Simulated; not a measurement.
Runs of the program on NaNiO2. Symmetry: C2/m, No. 12, monoclinic system. Conventional cell: a = 5.330 Å, b = 2.860 Å, c = 5.590 Å, α = 90.00°, β = 110.50°, γ = 90.00°. Ni (site symmetry 2/m) has 6 O at 1.95 to 2.17 Å as nearest neighbours. Na (site symmetry 2/m) has 6 O at 2.29 to 2.34 Å as nearest neighbours. O (site symmetry m) has 3 Ni at 1.95 to 2.17 Å as nearest neighbours.

```csv
task,level,cutoff (eV),points for each segment of the path,gap on the mesh (eV),pressure (GPa),moment (μB),largest force (eV/Å)
band structure,r2SCAN,500,14,-,-6.4,1.00,(d)
band structure,PBEsol,420,14,none,-6.8,1.00,1.24
band structure,HSE06,420,4,(c),-7.4,1.00,1.40
single point,r2SCAN0,500,-,2.43,(b),1.00,1.42
band structure,LDA,420,14,none,(a),1.00,1.44
```

Alike in all rows: potentials or basis built-in PAW; spin collinear, ferromagnetic start; cell as given; k mesh 6 × 6 × 3; smearing fermi-dirac 0.05 eV; the mesh is coarse, so values aren't converged.

Question: Fill in the values left out.

Answer: (a) -13.2; (b) -10.0; (c) 1.78; (d) 1.11.

Caveats: all runs use coarse meshes; a cell with one magnetic atom can't hold antiferromagnetic order, which such compounds often take; the PAW data sets come from PBE, with cores solved anew for the run's functional, which leaves a small shift of forces and pressure; forces of over 1 eV/Å show positions far from the minimum, so gaps and moduli don't describe the material at rest; the magnetic or orbital state may not be the lowest (some runs); semilocal functionals often make such compounds metallic where correlation or magnetic order opens a gap, which also shifts bond lengths (some runs); the thresholds are loose for stress (some runs); the k mesh misses the band edges, so the gap on the mesh is wider than the one along the path (some runs).

A gap of «none» marks a metal or a gap under the smearing width.

Wall time of the runs with 4 atoms in the input: PBEsol band structure, 7.8 s; LDA band structure, 9.9 s; r2SCAN band structure, 19 s; r2SCAN0 single point, 2.3 min; HSE06 band structure, 6 min. They ran on 2 threads of Arm Neoverse V2. Launch command: `dft run input.yaml --threads 2 --pin off --max-ram 5632MiB --backend cpu --events-out ev --progress --plain --runs-dir out`. Each time covers all that its run computed. The hosts were shared, so the times are rough. The program was a development build.
